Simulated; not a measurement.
# LaI: I on a La site

All numbers are calculated (PBE, no spin polarisation, no spin-orbit coupling; PAW set soft_2, 420 eV, k-mesh 2×2×2 shifted by half a step), not measured.

The relaxed host crystal (no gap at this level of theory):

```
CELL_PARAMETERS angstrom
3.98651 0.00000 0.00000
-1.99325 3.45242 0.00000
0.00000 0.00000 9.67859
ATOMIC_POSITIONS crystal
La 0.00000 0.00000 0.00000
La 0.00000 0.00000 0.50000
I 0.33333 0.66667 0.25000
I 0.66667 0.33333 0.75000
```

Supercell of 32 atoms, rows of the matrix [[-1,2,0],[3,2,0],[-1,-2,-1]] times the cell vectors; I on a La site at (0.000, 0.000, 0.000) in fractions of the cell above. Atoms are relaxed at the host's cell.

Distances from the I atom (Å), by shell of the perfect crystal:

```csv
shell,perfect crystal,"relaxed, charge 0"
6 I,3.34,3.50
6 La,3.99,3.96 (3.93 to 3.97)
```

```json
{"charge": "0", "gap of the cell on the mesh (eV)": "0.01"}
```

Formation energy of the neutral defect: 0.18 eV, taking atoms from and to the elements' standard states (no corrections for gases), so it belongs to those chemical potentials alone.

Caveats: small supercell, so energies and levels can be off by tenths of an eV; the atoms kept the symmetry of the start, so a distorted state could lie lower.

Wall-clock times, where recorded: PBE cell relaxation (4 atoms), 9.2 s; PBE single point (32 atoms), 14 s; PBE relaxation (32 atoms), 65 s. They ran on 8 threads of Intel Xeon Platinum 8259CL (Skylake/Cascade Lake). Each time covers all that its run computed. The machines were shared, and the program was a development build.
